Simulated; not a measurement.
# AlH3: gradients and densities at the nuclei, part 2 of 3

Aim: the electric field gradients, contact densities and, where there is spin, contact fields at the nuclei of AlH3, and how far they depend on positions and on the level of theory. The cell is a structure deposited in the COD. Planned: a single point, then a relaxation, then r2SCAN.

DFT, PBE, plane-wave PAW, default files, scalar-relativistic, as far as a step names no other. The steps go on from the part before.

## (3) Ions relaxed at fixed cell

Edit input.yaml of step 2 so:

```diff
@@ -44 +44,4 @@
     contact_densities: true
+relax:
+  f_tol: 0.02
+  max_steps: 60
```

Run with:

```sh
$ dft run input.yaml --threads 1 --pin off --max-ram 2560MiB --backend cpu --events-out ev --progress --plain --runs-dir out
```

What it wrote:

```text
Warning: output.stress: scf.convergence.dr2_threshold = 1e-7 eV (the SCF's general default) is looser than the 2.4e-9 eV advised for a printed stress (1e-10 eV for each atom of the cell: 24). What an SCF threshold leaves in a stress goes as its square root, and in the free energy as the threshold itself, and one threshold admits the most on a small cell: of the crystals measured, under no hybrid functional and no lock of the moments, on runs that ended without the residual-converged pass, on stresses that held no estimate of that error, the worst erred by over 100 MPa in a component at 1e-7 eV an atom and by under 5 at 1e-10. Every solve of this run answers to scf.convergence.dr2_threshold, and the tensor of one is reported: a single SCF on the reported geometry and on this run's grids (its basis.xc_grid and basis.ecutrho_ratio typed), with scf.convergence.dr2_threshold at 2.4e-9 eV or tighter, prints it and tightens no other solve. Else set scf.convergence.dr2_threshold to 2.4e-9 eV or tighter. The threshold is an SCF's pass mark: one that does not reach it within its budget of iterations ends unconverged, or closes short of it on a stop that the run arms, and scf.convergence.dr2_threshold's page says what that costs each kind of run
Warning: RAYON_NUM_THREADS=1 ignored (pool sized by the plan → 1); use --threads N
[... 9 set-up lines as earlier in the session ...]
Crystal: 24 atoms, lattice volume = 228.563 Å³
Basis set: ecut = 420 eV, 4455 PW (Γ), exchange–correlation on 72×100×80 points (8 copies of the dense FFT grid, shifted against one another)
Bands: 42, of which v1, the nominal top of the filled ones, is band 18 counted from 1 (17 counted from 0)
[... 2 set-up lines as earlier in the session ...]
k-points: 27 of 100
[... 8 set-up lines as earlier in the session ...]
SCF iter   1: F=—  HF=-3509.829590 eV  |F-HF|=—  |Δ(HF+E_count)|=         —  Δρ=3.93e-3  dr2=5.98e-2  ethr=1.77e-3  ⟨swp⟩=6.1  Hψ=5881  notcnv=0  defer=234
preconditioner: auto → Resta (q_TF=auto, 2.005 Å⁻¹)  ε∞=2.8  [insulator: Δε(μ)=3.233 eV  Ē_g=10.988 eV  σ=0.020 eV  W_gap=1.00  n_scr=28 (ndim 8)  ℏωp=14.7 eV  f_vac=0.000  D(μ)=0.00/eV (n_scr^D=0)  ε∞_Penn≈2.8]
SCF iter   2: F=—  HF=-3509.813086 eV  |F-HF|=—  |Δ(HF+E_count)|=   1.65e-2  Δρ=1.62e-3  dr2=1.04e-2  ethr=1.66e-4  ⟨swp⟩=2.0  Hψ=1509  notcnv=0  defer=476
SCF iter   3: F=—  HF=-3509.810968 eV  |F-HF|=—  |Δ(HF+E_count)|=   2.12e-3  Δρ=4.25e-4  dr2=3.58e-4  ethr=2.89e-5  ⟨swp⟩=2.2  Hψ=1181  notcnv=0  defer=483
SCF iter   4: F=—  HF=-3509.811240 eV  |F-HF|=—  |Δ(HF+E_count)|=   2.72e-4  Δρ=6.50e-5  dr2=1.34e-5  ethr=9.95e-7  ⟨swp⟩=2.8  Hψ=1193  notcnv=0  defer=483
iter 5 did not close the SCF: its close was put off for the readings that it lacked (scf_convergence_deferred on its scf_iter line)
SCF iter   5: F=-3509.811254 eV  HF=-3509.811253 eV  |F-HF|=1.30e-6  |Δ(HF+E_count)|=   1.28e-5  Δρ=1.43e-5  dr2=7.93e-7  ethr=3.72e-8  ⟨swp⟩=2.3  Hψ=1160  notcnv=0  defer=483
SCF iter   6: F=-3509.811254 eV  HF=-3509.811254 eV  |F-HF|=3.78e-8  |Δ(HF+E_count)|=   1.46e-6  Δρ=3.01e-6  dr2=2.44e-8  ethr=2.20e-9  ⟨swp⟩=1.1  Hψ=2379  notcnv=0
SCF 1 converged in 6 iterations: F = -3509.811254 eV  dr2 = 2.44e-8
relax step   1: F+E_penalty+E_count = -3509.81125417 eV  Δ(F+E_penalty+E_count) = +0.000e0 eV  max|allowed force component| = 7.520e-1 eV/Å  Δτ_max = 0.0000 Å  (6 SCF iters, dr2 threshold 1.00e-5 eV, accepted)
Initial density: handed on by an earlier stage of this run
Initial wavefunctions: those handed on with the density
iter 1 solved again at ethr=2.03e-3 eV; its pass at ethr=3.10e-3 eV (dr2=7.32e-1 eV) is discarded
SCF iter   1: F=—  HF=-3510.810394 eV  |F-HF|=—  |Δ(HF+E_count)|=         —  Δρ=2.05e-2  dr2=7.45e-1  ethr=2.03e-3  ⟨swp⟩=1.0  Hψ=4516  notcnv=0  defer=465
preconditioner: auto → Resta (q_TF=auto, 2.005 Å⁻¹)  ε∞=2.7  [insulator: Δε(μ)=3.435 eV  Ē_g=11.171 eV  σ=0.020 eV  W_gap=1.00  n_scr=28 (ndim 8)  ℏωp=14.7 eV  f_vac=0.010  D(μ)=0.00/eV (n_scr^D=0)  ε∞_Penn≈2.7]
SCF iter   2: F=—  HF=-3510.649724 eV  |F-HF|=—  |Δ(HF+E_count)|=   1.61e-1  Δρ=1.04e-2  dr2=1.87e-1  ethr=2.03e-3  ⟨swp⟩=1.0  Hψ=664  notcnv=0  defer=465
SCF iter   3: F=—  HF=-3510.601831 eV  |F-HF|=—  |Δ(HF+E_count)|=   4.79e-2  Δρ=3.94e-4  dr2=4.34e-4  ethr=5.19e-4  ⟨swp⟩=2.8  Hψ=1337  notcnv=0  defer=471
SCF iter   4: F=—  HF=-3510.601994 eV  |F-HF|=—  |Δ(HF+E_count)|=   1.63e-4  Δρ=1.14e-4  dr2=3.17e-5  ethr=1.20e-6  ⟨swp⟩=2.5  Hψ=1686  notcnv=0  defer=471
SCF iter   5: F=-3510.602021 eV  HF=-3510.602020 eV  |F-HF|=1.30e-6  |Δ(HF+E_count)|=   2.63e-5  Δρ=1.78e-5  dr2=7.18e-7  ethr=8.81e-8  ⟨swp⟩=4.0  Hψ=2547  notcnv=0
SCF 2 converged in 5 iterations: F = -3510.602021 eV  dr2 = 7.18e-7
relax step   2: F+E_penalty+E_count = -3510.60202133 eV  Δ(F+E_penalty+E_count) = -7.908e-1 eV  max|allowed force component| = 2.959e-1 eV/Å  Δτ_max = 0.1949 Å  (5 SCF iters, dr2 threshold 3.53e-5 eV, accepted)
SCF iter   1: F=—  HF=-3510.676753 eV  |F-HF|=—  |Δ(HF+E_count)|=         —  Δρ=7.76e-3  dr2=9.00e-2  ethr=2.72e-3  ⟨swp⟩=4.5  Hψ=2466  notcnv=0  defer=467
preconditioner: auto → Resta (q_TF=auto, 2.005 Å⁻¹)  ε∞=2.7  [insulator: Δε(μ)=3.390 eV  Ē_g=11.143 eV  σ=0.020 eV  W_gap=1.00  n_scr=28 (ndim 8)  ℏωp=14.7 eV  f_vac=0.007  D(μ)=0.00/eV (n_scr^D=0)  ε∞_Penn≈2.7]
SCF iter   2: F=—  HF=-3510.661145 eV  |F-HF|=—  |Δ(HF+E_count)|=   1.56e-2  Δρ=4.04e-3  dr2=2.51e-2  ethr=2.50e-4  ⟨swp⟩=1.0  Hψ=1350  notcnv=0  defer=469
SCF iter   3: F=—  HF=-3510.655135 eV  |F-HF|=—  |Δ(HF+E_count)|=   6.01e-3  Δρ=1.38e-4  dr2=3.53e-5  ethr=6.98e-5  ⟨swp⟩=3.0  Hψ=1268  notcnv=0  defer=469
SCF iter   4: F=—  HF=-3510.655101 eV  |F-HF|=—  |Δ(HF+E_count)|=   3.33e-5  Δρ=3.35e-5  dr2=2.45e-6  ethr=1.52e-8  ⟨swp⟩=4.9  Hψ=2849  notcnv=0
SCF iter   5: F=-3510.655105 eV  HF=-3510.655105 eV  |F-HF|=6.21e-8  |Δ(HF+E_count)|=   3.39e-6  Δρ=4.78e-6  dr2=7.28e-8  ethr=6.82e-9  ⟨swp⟩=2.0  Hψ=2637  notcnv=0
SCF 3 converged in 5 iterations: F = -3510.655105 eV  dr2 = 7.28e-8
relax step   3: F+E_penalty+E_count = -3510.65510486 eV  Δ(F+E_penalty+E_count) = -5.308e-2 eV  max|allowed force component| = 8.073e-2 eV/Å  Δτ_max = 0.0864 Å  (5 SCF iters, dr2 threshold 5.47e-6 eV, accepted)
SCF iter   1: F=—  HF=-3510.674575 eV  |F-HF|=—  |Δ(HF+E_count)|=         —  Δρ=5.04e-3  dr2=3.57e-2  ethr=9.48e-4  ⟨swp⟩=4.2  Hψ=2897  notcnv=0  defer=467
preconditioner: auto → Resta (q_TF=auto, 2.005 Å⁻¹)  ε∞=2.8  [insulator: Δε(μ)=3.337 eV  Ē_g=11.113 eV  σ=0.020 eV  W_gap=1.00  n_scr=28 (ndim 8)  ℏωp=14.7 eV  f_vac=0.007  D(μ)=0.00/eV (n_scr^D=0)  ε∞_Penn≈2.8]
SCF iter   2: F=—  HF=-3510.669025 eV  |F-HF|=—  |Δ(HF+E_count)|=   5.55e-3  Δρ=2.65e-3  dr2=1.02e-2  ethr=9.92e-5  ⟨swp⟩=1.0  Hψ=1351  notcnv=0  defer=468
SCF iter   3: F=—  HF=-3510.666772 eV  |F-HF|=—  |Δ(HF+E_count)|=   2.25e-3  Δρ=8.14e-5  dr2=8.02e-6  ethr=2.85e-5  ⟨swp⟩=1.6  Hψ=899  notcnv=0  defer=468
SCF iter   4: F=—  HF=-3510.666899 eV  |F-HF|=—  |Δ(HF+E_count)|=   1.27e-4  Δρ=2.17e-5  dr2=7.05e-7  ethr=1.35e-9  ⟨swp⟩=5.4  Hψ=3211  notcnv=0
SCF iter   5: F=-3510.666901 eV  HF=-3510.666901 eV  |F-HF|=7.31e-9  |Δ(HF+E_count)|=   1.43e-6  Δρ=2.97e-6  dr2=2.48e-8  ethr=1.35e-9  ⟨swp⟩=4.0  Hψ=2665  notcnv=0
SCF 4 converged in 5 iterations: F = -3510.666901 eV  dr2 = 2.48e-8
relax step   4: F+E_penalty+E_count = -3510.66690092 eV  Δ(F+E_penalty+E_count) = -1.180e-2 eV  max|allowed force component| = 2.024e-2 eV/Å  Δτ_max = 0.0501 Å  (5 SCF iters, dr2 threshold 4.85e-7 eV, accepted)
SCF iter   1: F=—  HF=-3510.667706 eV  |F-HF|=—  |Δ(HF+E_count)|=         —  Δρ=1.20e-3  dr2=2.32e-3  ethr=5.42e-5  ⟨swp⟩=3.5  Hψ=2327  notcnv=0  defer=467
preconditioner: auto → Resta (q_TF=auto, 2.005 Å⁻¹)  ε∞=2.8  [insulator: Δε(μ)=3.331 eV  Ē_g=11.109 eV  σ=0.020 eV  W_gap=1.00  n_scr=28 (ndim 8)  ℏωp=14.7 eV  f_vac=0.007  D(μ)=0.00/eV (n_scr^D=0)  ε∞_Penn≈2.8]
SCF iter   2: F=—  HF=-3510.667268 eV  |F-HF|=—  |Δ(HF+E_count)|=   4.38e-4  Δρ=6.19e-4  dr2=6.00e-4  ethr=6.43e-6  ⟨swp⟩=1.0  Hψ=1350  notcnv=0  defer=467
SCF iter   3: F=—  HF=-3510.667124 eV  |F-HF|=—  |Δ(HF+E_count)|=   1.43e-4  Δρ=2.38e-5  dr2=1.36e-6  ethr=1.67e-6  ⟨swp⟩=2.0  Hψ=1093  notcnv=0  defer=467
SCF iter   4: F=—  HF=-3510.667258 eV  |F-HF|=—  |Δ(HF+E_count)|=   1.34e-4  Δρ=1.06e-5  dr2=2.54e-7  ethr=2.78e-10  ⟨swp⟩=5.0  Hψ=3187  notcnv=0
SCF iter   5: F=-3510.667258 eV  HF=-3510.667258 eV  |F-HF|=7.94e-9  |Δ(HF+E_count)|=   1.13e-7  Δρ=1.92e-6  dr2=7.18e-9  ethr=2.78e-10  ⟨swp⟩=4.0  Hψ=2668  notcnv=0
SCF 5 converged in 5 iterations: F = -3510.667258 eV  dr2 = 7.18e-9
relax step   5: F+E_penalty+E_count = -3510.66725832 eV  Δ(F+E_penalty+E_count) = -3.574e-4 eV  max|allowed force component| = 1.977e-2 eV/Å  Δτ_max = 0.0131 Å  (5 SCF iters, accepted)
NSCF: frozen V_eff on 27 k-points
the band table was solved once a step of the walk had ended and its energy, with any forces and stress, was formed, with the checks that follow a solve (8043 applications of the Hamiltonian). They found nothing against the state; the energy, forces and stress were not computed again (output.eigenvalues in the input reference)
SCF converged after 5 iterations
Free energy (F): -3510.667258 eV
Harris-Foulkes:  -3510.667258 eV  (|F-HF|=7.94e-9)
Internal energy: -3510.667258 eV  (E = F + TS)
E sigma→0 (E₀):  -3510.667258 eV
Fermi energy:    2.252611 eV
--- Per-component energies (eV) ---
  E_band       = -104.100025
  E_kinetic    = 398.832093
  E_local      = -387.515842  (includes V_loc(G=0)·N_el)
  E_nonlocal   = 85.548276
  E_hartree    = 110.327335
  E_xc         = -404.096606
  E_vxc        = -387.585658  (∫ρ·V_xc dr)
  E_paw        = -2813.801160  (= ΣΔE_a)
  E_vpaw       = -34.010388  (= ΣTr[D̂ρ^β])
  E_aug_tail   = -0.023493  (compensation charges beyond the density's cutoff)
  E_ewald      = -499.937861
  E_smearing   = -0.000000  (= −TS)
  E_closure    = 0.000000  (closes the sum)
  Σ components = -3510.667258   (vs F -3510.667258, Δ=0.00e0)
--- Forces (eV/Å), atoms counted from 1 ---
  atom   1  Al     0.00000000     0.00000000     0.00000000
  atom   2  Al     0.00000000     0.00000000     0.00000000
  atom   3  Al     0.00227117    -0.00935918     0.00000000
  atom   4  Al    -0.00227117     0.00935918     0.00000000
  atom   5  Al     0.00227117     0.00935918     0.00000000
  atom   6  Al    -0.00227117    -0.00935918     0.00000000
  atom   7  H      0.00000000    -0.00000000     0.00000000
  atom   8  H      0.00000000     0.00000000     0.00000000
  atom   9  H      0.00512470    -0.00361754     0.00737767
  atom  10  H     -0.00512470     0.00361754     0.00737767
  atom  11  H      0.00512470     0.00361754    -0.00737767
  atom  12  H     -0.00512470    -0.00361754    -0.00737767
  atom  13  H     -0.00512470     0.00361754    -0.00737767
  atom  14  H      0.00512470    -0.00361754    -0.00737767
  atom  15  H     -0.00512470    -0.00361754     0.00737767
  atom  16  H      0.00512470     0.00361754     0.00737767
  atom  17  H      0.00515465    -0.00614963     0.00000000
  atom  18  H     -0.00515465     0.00614963     0.00000000
  atom  19  H      0.00515465     0.00614963     0.00000000
  atom  20  H     -0.00515465    -0.00614963     0.00000000
  atom  21  H     -0.01211858     0.01976646     0.00000000
  atom  22  H      0.01211858    -0.01976646     0.00000000
  atom  23  H     -0.01211858    -0.01976646     0.00000000
  atom  24  H      0.01211858     0.01976646     0.00000000
  max |Σ_I F_I| component: 6.94e-18 eV/Å
--- Stress (GPa, compression-positive) ---
        1.538247       0.000000       0.000000
        0.000000       1.296323       0.000000
        0.000000       0.000000       0.839570
  P = ⅓ Tr σ = 1.2247 GPa (12.247 kbar)
--- PAW observables at the nuclei: V_zz in 10²¹ V/m², potentials from the cell's mean, atoms counted from 1 ---
  atom   1  Al V_zz =    +0.948356   η = 0.0627   by run symmetry: allowed   C_q = +3.3617 MHz
            electrostatic potential = -1222.440916 V   contact ρ = 10081.632206 e/Å³
  atom   2  Al V_zz =    +0.948356   η = 0.0627   by run symmetry: allowed   C_q = +3.3617 MHz
            electrostatic potential = -1222.440916 V   contact ρ = 10081.632206 e/Å³
  atom   3  Al V_zz =    -0.753309   η = 0.6996   by run symmetry: allowed   C_q = -2.6703 MHz
            electrostatic potential = -1222.737554 V   contact ρ = 10081.342714 e/Å³
  atom   4  Al V_zz =    -0.753309   η = 0.6996   by run symmetry: allowed   C_q = -2.6703 MHz
            electrostatic potential = -1222.737554 V   contact ρ = 10081.342714 e/Å³
  atom   5  Al V_zz =    -0.753309   η = 0.6996   by run symmetry: allowed   C_q = -2.6703 MHz
            electrostatic potential = -1222.737554 V   contact ρ = 10081.342714 e/Å³
  atom   6  Al V_zz =    -0.753309   η = 0.6996   by run symmetry: allowed   C_q = -2.6703 MHz
            electrostatic potential = -1222.737554 V   contact ρ = 10081.342714 e/Å³
  atom   7  H  V_zz =    +1.704362   η = 0.0020   by run symmetry: allowed   C_q = +0.1178 MHz
            electrostatic potential = -38.116418 V   contact ρ = 3.214081 e/Å³
  atom   8  H  V_zz =    +1.704362   η = 0.0020   by run symmetry: allowed   C_q = +0.1178 MHz
            electrostatic potential = -38.116418 V   contact ρ = 3.214081 e/Å³
  atom   9  H  V_zz =    +1.168796   η = 0.2341   by run symmetry: allowed   C_q = +0.0808 MHz
            electrostatic potential = -37.990308 V   contact ρ = 3.093502 e/Å³
  atom  10  H  V_zz =    +1.168796   η = 0.2341   by run symmetry: allowed   C_q = +0.0808 MHz
            electrostatic potential = -37.990308 V   contact ρ = 3.093502 e/Å³
  atom  11  H  V_zz =    +1.168796   η = 0.2341   by run symmetry: allowed   C_q = +0.0808 MHz
            electrostatic potential = -37.990308 V   contact ρ = 3.093502 e/Å³
  atom  12  H  V_zz =    +1.168796   η = 0.2341   by run symmetry: allowed   C_q = +0.0808 MHz
            electrostatic potential = -37.990308 V   contact ρ = 3.093502 e/Å³
  atom  13  H  V_zz =    +1.168796   η = 0.2341   by run symmetry: allowed   C_q = +0.0808 MHz
            electrostatic potential = -37.990308 V   contact ρ = 3.093502 e/Å³
  atom  14  H  V_zz =    +1.168796   η = 0.2341   by run symmetry: allowed   C_q = +0.0808 MHz
            electrostatic potential = -37.990308 V   contact ρ = 3.093502 e/Å³
  atom  15  H  V_zz =    +1.168796   η = 0.2341   by run symmetry: allowed   C_q = +0.0808 MHz
            electrostatic potential = -37.990308 V   contact ρ = 3.093502 e/Å³
  atom  16  H  V_zz =    +1.168796   η = 0.2341   by run symmetry: allowed   C_q = +0.0808 MHz
            electrostatic potential = -37.990308 V   contact ρ = 3.093502 e/Å³
  atom  17  H  V_zz =    -0.606724   η = 0.7984   by run symmetry: allowed   C_q = -0.0419 MHz
            electrostatic potential = -38.067023 V   contact ρ = 3.028874 e/Å³
  atom  18  H  V_zz =    -0.606724   η = 0.7984   by run symmetry: allowed   C_q = -0.0419 MHz
            electrostatic potential = -38.067023 V   contact ρ = 3.028874 e/Å³
  atom  19  H  V_zz =    -0.606724   η = 0.7984   by run symmetry: allowed   C_q = -0.0419 MHz
            electrostatic potential = -38.067023 V   contact ρ = 3.028874 e/Å³
  atom  20  H  V_zz =    -0.606724   η = 0.7984   by run symmetry: allowed   C_q = -0.0419 MHz
            electrostatic potential = -38.067023 V   contact ρ = 3.028874 e/Å³
  atom  21  H  V_zz =    +1.475954   η = 0.0213   by run symmetry: allowed   C_q = +0.1020 MHz
            electrostatic potential = -38.125053 V   contact ρ = 3.131791 e/Å³
  atom  22  H  V_zz =    +1.475954   η = 0.0213   by run symmetry: allowed   C_q = +0.1020 MHz
            electrostatic potential = -38.125053 V   contact ρ = 3.131791 e/Å³
  atom  23  H  V_zz =    +1.475954   η = 0.0213   by run symmetry: allowed   C_q = +0.1020 MHz
            electrostatic potential = -38.125053 V   contact ρ = 3.131791 e/Å³
  atom  24  H  V_zz =    +1.475954   η = 0.0213   by run symmetry: allowed   C_q = +0.1020 MHz
            electrostatic potential = -38.125053 V   contact ρ = 3.131791 e/Å³
--- Band table (eV; the first three rows and the last of 27) ---
  k-point 0: bands = ["-8.1568", "-6.9287", "-4.7855", "-4.6646", "-4.1583", "-3.5517", "-3.1932", "-2.9334", "-2.6777", "-2.5564", "-2.1820", "-1.9403", "-1.1092", "-1.0856", "-1.0421", "-0.9982", "-0.7151", "0.1065", "4.2324", "4.2507", "4.8616", "5.9486", "5.9656", "6.1587", "6.3734", "6.5565", "7.2754", "8.3811", "8.3898", "8.4332", "8.5073", "8.5937", "8.6466", "10.0193", "10.1443", "10.3287", "10.5176", "10.6899", "11.2109", "11.2216", "11.2487", "11.3617"]
  k-point 1: bands = ["-8.0053", "-6.8422", "-5.4800", "-4.5409", "-4.2708", "-4.0651", "-3.0521", "-2.5869", "-2.3752", "-2.2122", "-2.2112", "-1.8734", "-1.4901", "-1.1107", "-1.0042", "-0.8796", "-0.4026", "0.0729", "4.5072", "4.5313", "4.5841", "5.3500", "5.7924", "6.5839", "6.6557", "7.0907", "7.4585", "7.8550", "8.1673", "8.2520", "8.6346", "8.6582", "8.7999", "9.2715", "9.7669", "9.7999", "9.9669", "10.6690", "10.7564", "10.8441", "11.2604", "11.6559"]
  k-point 2: bands = ["-7.5682", "-6.9742", "-5.8657", "-5.2646", "-4.2126", "-3.9458", "-2.8503", "-2.8217", "-2.6779", "-2.6178", "-1.5285", "-1.2477", "-1.1483", "-1.1246", "-0.8288", "-0.6536", "-0.4183", "-0.1233", "4.2110", "4.5759", "5.3753", "5.4633", "5.6586", "6.3753", "6.8207", "7.3034", "7.3700", "7.3707", "7.7935", "8.1994", "8.2308", "8.4977", "9.0275", "9.3348", "9.4839", "9.6100", "9.7949", "10.1532", "10.5210", "10.5328", "11.3768", "11.7335"]
  k-point 26: bands = ["-6.7362", "-6.7362", "-5.7367", "-5.7367", "-5.1248", "-5.1248", "-3.3187", "-3.3187", "-2.1382", "-2.1382", "-1.5899", "-1.5899", "-0.7731", "-0.7731", "-0.4798", "-0.4798", "0.2579", "0.2579", "4.4878", "4.4878", "5.7624", "5.7624", "6.0267", "6.0267", "6.8621", "6.8621", "7.3214", "7.3214", "7.6066", "7.6066", "8.6607", "8.6607", "9.0508", "9.0508", "9.6279", "9.6279", "10.4316", "10.4316", "10.7277", "10.7277", "11.5096", "11.5096"]
--- Relaxed structure (5 steps of the walk, 5 accepted, 0 SCFs on fresh bases) ---
  F+E_penalty+E_count = -3510.66725832 eV   max|allowed force component| = 1.977e-2 eV/Å
  atoms:
    - { symbol: Al, position: [3.224021536508445e-19, -3.1445247788204835e-19, 0.5] }
    - { symbol: Al, position: [0.5, 0.5, -6.257923671524337e-21] }
    - { symbol: Al, position: [0.7889071220265512, 0.086483546733745, -6.257923671524337e-21] }
    - { symbol: Al, position: [0.21109287797344875, 0.913516453266255, -6.257923671524337e-21] }
    - { symbol: Al, position: [0.2889071220265512, 0.41351645326625514, 0.5] }
    - { symbol: Al, position: [0.7110928779734489, 0.5864835467337451, 0.5] }
    - { symbol: H, position: [3.224021536508445e-19, 0.5, 0.5] }
    - { symbol: H, position: [0.5, -3.1445247788204917e-19, -6.257923671524337e-21] }
    - { symbol: H, position: [0.7965577303798315, 0.08610657668054547, 0.2987781934897609] }
    - { symbol: H, position: [0.2034422696201687, 0.9138934233194548, 0.2987781934897609] }
    - { symbol: H, position: [0.2965577303798313, 0.4138934233194545, 0.2012218065102391] }
    - { symbol: H, position: [0.7034422696201688, 0.5861065766805453, 0.2012218065102391] }
    - { symbol: H, position: [0.2034422696201687, 0.9138934233194548, 0.7012218065102394] }
    - { symbol: H, position: [0.7965577303798315, 0.08610657668054547, 0.7012218065102394] }
    - { symbol: H, position: [0.7034422696201688, 0.5861065766805453, 0.7987781934897608] }
    - { symbol: H, position: [0.2965577303798313, 0.4138934233194545, 0.7987781934897608] }
    - { symbol: H, position: [0.10090637796552783, 0.1393944468524149, -6.257923671524337e-21] }
    - { symbol: H, position: [0.8990936220344721, 0.860605553147585, -6.257923671524337e-21] }
    - { symbol: H, position: [0.6009063779655278, 0.36060555314758513, 0.5] }
    - { symbol: H, position: [0.3990936220344722, 0.6393944468524151, 0.5] }
    - { symbol: H, position: [0.6787372792337573, 0.3024919060900064, -6.257923671524337e-21] }
    - { symbol: H, position: [0.32126272076624274, 0.6975080939099937, -6.257923671524337e-21] }
    - { symbol: H, position: [0.17873727923375732, 0.19750809390999366, 0.5] }
    - { symbol: H, position: [0.8212627207662428, 0.8024919060900064, 0.5] }
--- Löwdin populations: 24 sites ---
  site symbol       q [e]
     0     Al      2.2371
     1     Al      2.2371
     2     Al      2.2815
     3     Al      2.2815
     4     Al      2.2815
     5     Al      2.2815
     6      H      1.2674
     7      H      1.2674
     8      H      1.2148
     9      H      1.2148
    10      H      1.2148
    11      H      1.2148
    12      H      1.2148
    13      H      1.2148
    14      H      1.2148
    15      H      1.2148
    16      H      1.1796
    17      H      1.1796
    18      H      1.1796
    19      H      1.1796
    20      H      1.2512
    21      H      1.2512
    22      H      1.2512
    23      H      1.2512
  spilling = 0.011758 (of n_electrons = 36.000000)
```

Wall time 40 s (1 thread of Intel Xeon 6975P-C (Granite Rapids), shared host); peak memory 0.6 GiB.

Relaxation path:

```csv
step,energy change (eV),largest force component (eV/Å)
1,0.0000,0.752
2,-0.7908,0.296
3,-0.8439,0.081
4,-0.8556,0.020
5,-0.8560,0.020
```

Atom 22 and its like (H) moved farthest, 0.343 Å; the mean move was 0.140 Å.

State: gap on the mesh 3.33 eV, largest force 0.023 eV/Å, pressure 1.2 GPa.

Beside the values of step 2 (V_zz in 10²¹ V/m²):

```csv
site,atoms,"V_zz, PBE","V_zz, PBE relaxed","η, PBE","η, PBE relaxed"
Al1,"1, 2",-0.68,0.95,0.65,0.06
Al3,"3, 4, 5, …",-1.67,-0.75,0.75,0.70
H7,"7, 8",1.77,1.70,0.00,0.00
H9,"9, 10, 11, …",0.84,1.17,0.33,0.23
H17,"17, 18, 19, …",-0.74,-0.61,0.90,0.80
H21,"21, 22, 23, …",1.51,1.48,0.01,0.02
```

Like atoms gathered into sites:

```tsv
site	atoms	first shell	V_zz (10²¹ V/m²)	η	C_Q (MHz)
Al1	1, 2	6 H at 1.72–1.74 Å	0.95	0.06	3.36 (²⁷Al)
Al3	3, 4, 5, 6	6 H at 1.68–1.76 Å	-0.75	0.70	-2.67 (²⁷Al)
H7	7, 8	2 Al at 1.68 Å, angle 180°	1.70	0.00	0.118 (²H)
H9	9, 10, 11, 12, …	2 Al at 1.72–1.73 Å, angle 134°; also 1 Al at 3.09 Å	1.17	0.23	0.081 (²H)
H17	17, 18, 19, 20	2 Al at 1.72–1.76 Å, angle 97°; also 2 Al at 3.11 Å	-0.61	0.80	-0.042 (²H)
H21	21, 22, 23, 24	2 Al at 1.70–1.74 Å, angle 167°	1.48	0.02	0.102 (²H)
```

Direction of the V_zz axis (Cartesian unit vector):

```csv
site,atom,x,y,z
Al1,1,0.34,0.94,0.00
Al3,3,0.98,-0.19,0.00
H7,7,0.92,-0.38,0.00
H9,9,0.37,-0.20,0.91
H17,17,0.00,0.00,1.00
H21,21,-0.45,0.89,0.00
```

The sizes of the gradients above 0.15 moved by 28 % in the median, 55 % at the site that moves most (small gradients counted from 0.15; Al3, -1.67 to -0.75), with a change of sign at Al1.

[end of part 2 of 3]
